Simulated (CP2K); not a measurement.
This CP2K 2026.2 run on AgAu needs a look.

agau_scf.inp

```
&GLOBAL
  PROJECT agau_scf
  RUN_TYPE ENERGY_FORCE
  PRINT_LEVEL LOW
&END GLOBAL
&FORCE_EVAL
  METHOD QS
  &DFT
    BASIS_SET_FILE_NAME BASIS_MOLOPT_UZH
    POTENTIAL_FILE_NAME POTENTIAL_UZH
    SURFACE_DIPOLE_CORRECTION T
    SURF_DIP_DIR Z
    SURF_DIP_POS 0.0
    &MGRID
      CUTOFF 500
      REL_CUTOFF 60
      NGRIDS 4
    &END MGRID
    &QS
      METHOD GPW
      EPS_DEFAULT 1.0E-9
    &END QS
    &KPOINTS
      SCHEME MONKHORST-PACK 8 8 1
      GAMMA_CENTERED T
      SYMMETRY T
      SYMMETRY_BACKEND SPGLIB
    &END KPOINTS
    &SCF
      SCF_GUESS ATOMIC
      EPS_SCF 1.0E-6
      MAX_SCF 2
      ADDED_MOS 36
      CHOLESKY OFF
      EPS_EIGVAL 1.0E-7
      &DIAGONALIZATION ON
        ALGORITHM STANDARD
      &END DIAGONALIZATION
      &MIXING ON
        METHOD BROYDEN_MIXING
        ALPHA 0.2
        BETA 1.5
        NBUFFER 8
      &END MIXING
      &SMEAR ON
        METHOD FERMI_DIRAC
        ELECTRONIC_TEMPERATURE [K] 580.226
      &END SMEAR
    &END SCF
    &XC
      &XC_FUNCTIONAL PBE
      &END XC_FUNCTIONAL
    &END XC
    &PRINT
      &KPOINTS ON
      &END KPOINTS
      &MULLIKEN ON
      &END MULLIKEN
      &MO ON
        ENERGIES T
        OCCUPATION_NUMBERS T
        &EACH
          QS_SCF 0
        &END EACH
        ADD_LAST NUMERIC
      &END MO
    &END PRINT
  &END DFT
  &SUBSYS
    &CELL
      ABC 2.9151757342 2.9151757342 26.8266026957
      ALPHA_BETA_GAMMA 90.0000000000 90.0000000000 120.0000000001
      PERIODIC XYZ
    &END CELL
    &COORD
      SCALED
      Au  0.3333333333 0.6666666667 0.2795732313
      Ag  0.6666666667 0.3333333333 0.3677439388
      Au  0.0000000000 0.0000000000 0.4559146463
      Ag  0.3333333334 0.6666666667 0.5440853537
      Au  0.6666666667 0.3333333333 0.6322560612
      Ag  0.0000000000 0.0000000000 0.7204267687
    &END COORD
    &KIND Au
      BASIS_SET DZVP-MOLOPT-PBE-GTH-q11
      POTENTIAL GTH-PBE-q11
    &END KIND
    &KIND Ag
      BASIS_SET DZVP-MOLOPT-PBE-GTH-q11
      POTENTIAL GTH-PBE-q11
    &END KIND
    &PRINT
      &ATOMIC_COORDINATES ON
      &END ATOMIC_COORDINATES
      &CELL ON
      &END CELL
      &SYMMETRY ON
      &END SYMMETRY
    &END PRINT
  &END SUBSYS
  &PRINT
    &FORCES ON
    &END FORCES
  &END PRINT
&END FORCE_EVAL
```

Potentials or basis: POTENTIAL_UZH Au GTH-PBE-q11, Ag GTH-PBE-q11; DZVP-MOLOPT-PBE-GTH basis.

The run is started by

```sh
$ OMP_NUM_THREADS=1 mpirun -n 4 cp2k.psmp -i agau_scf.inp -o agau_scf.out
```

agau_scf.out:

```text
*******************************************************************************
 *   ___                                                                       *
 *  /   \                                                                      *
 * [ABORT]                                                                     *
 *  \___/     SCF run NOT converged. To continue the calculation regardless,   *
 *    |             please set the keyword IGNORE_CONVERGENCE_FAILURE.         *
 *  O/|                                                                        *
 * /| |                                                                        *
 * / \                                                            qs_scf.F:702 *
 *******************************************************************************

 ===== Routine Calling Stack =====

            4 scf_env_do_scf
            3 qs_energies
            2 qs_forces
            1 CP2K
```

Q: Diagnose the run.

A: The calculation stopped without meeting its thresholds. The input holds a flaw that was put in on purpose: far too few SCF iterations allowed.

The CP2K run behind this (6 atoms in its input, 2 SCF iterations) lasted 7.4 s of wall time on 4 MPI ranks of Arm Neoverse V1. The host was shared with other jobs.
